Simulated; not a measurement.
LiHg: one input, then a changed one

The cell is COD entry 9008816, as deposited and not checked against the literature; nothing was relaxed.

First run: DFT, PBE, all-electron PAW with datasets made for the crystal, scalar-relativistic.

Command: `dft run input.yaml --threads 1 --pin off --max-ram 2048MiB --backend cpu --events-out ev --progress --plain --runs-dir out` The run took 6.1 s on 1 thread of Arm Neoverse V1, on a shared host.

```yaml
crystal:
  lattice:
    - [3.287, 0.0, 0.0]
    - [0.0, 3.287, 0.0]
    - [0.0, 0.0, 3.287]
  atoms:
    - { symbol: Li, position: [0.0, 0.0, 0.0] }
    - { symbol: Hg, position: [0.5, 0.5, 0.5] }
kpoints:
  mp_grid: { grid: [12, 12, 12] }
scf:
  occupations: { method: fermi_dirac, width: 0.05 }
hamiltonian:
  xc: pbe
  pseudopotentials: { kind: all_electron, datasets: crystal, nuclear_model: point }
output:
  forces: true
  stress: true
  eigenvalues: true
  efg: { contact_densities: true }
```

Result: converged; pressure 1.67 GPa; 8 SCF iterations.

Spin–orbit coupling is left out, though it moves levels of the heavy atoms by tenths of an eV or more.

A second input differs as follows:

```diff
@@ -10,5 +10,6 @@
   mp_grid: { grid: [12, 12, 12] }
 scf:
-  occupations: { method: fermi_dirac, width: 0.05 }
+  occupations: { method: fixed }
+  max_iter: 50
 hamiltonian:
   xc: pbe
```

Question: What is wrong with it, and what does the program do?

Answer: The fault is fixed occupations whatever the gap. The run refused before any iteration. The log ends:
```
Error: inconsistent input (scf.occupations.method, magnetization): a σ = 0 step fill (method: fixed, or a smearing width below the step floor) cannot realise an odd electron count (13) without a locked total moment — the per-k integer fill puts the same N_el/2 bands in each spin channel; set magnetization.spin_polarized: true with magnetization.spin_locking.lock_magnetization: hard and an odd magnetization.initial_magnetization (the unpaired electron then fills one channel), or use a smearing method with a finite width, such as fermi_dirac
```
